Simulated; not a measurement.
LiF (Fm-3m) from a database structure, relaxed with r2SCAN: space group Fm-3m (No. 225), cubic; a = 3.990 Å in the conventional setting, 7.94 Å³ an atom. Li has 6 F at 2.00 Å; F has 6 Li at 2.00 Å. One-shot G0W0@PBE on an 8×8×8 mesh (contour deformation, no spin-orbit coupling), from a PBE gap of 9.345 eV over the mesh points (the G0W0 gap is direct on the mesh); the number N of bands summed and the screening cutoff rise together. No spin polarisation and no zero-point or thermal motion.

```csv
N,cutoff (eV),1000/N,G0W0 gap (eV)
52,120,19.231,13.493
122,220,8.197,13.746
```

Lay a straight line in 1000/N through these rows.
The slope is -0.0229 eV per unit of 1000/N and the intercept 13.934 eV.

Predict the gap at N = 221 (300 eV).
13.934 + (-0.0229) × 4.525 = 13.830 eV; the run gives 13.839 eV, +0.009 eV from the line.

With that run's result added, what limit do the last two rows suggest?
Their slope is (13.839 − 13.746)/(4.525 − 8.197) = -0.0253, which meets 1/N = 0 at 13.95 eV, against 13.934 eV from the first line. The slope steepens, so 1/N isn't yet asymptotic and the true limit probably lies higher still; the k mesh isn't extrapolated.

Time and hardware: 3 timed runs behind this (inputs of 2 atoms) took 11 to 90 s of wall time each, on one NVIDIA H100 GPU, with 4 threads of AMD EPYC 7R13 (Zen 3). The hosts were shared, so the times are rough. The program was a development build.
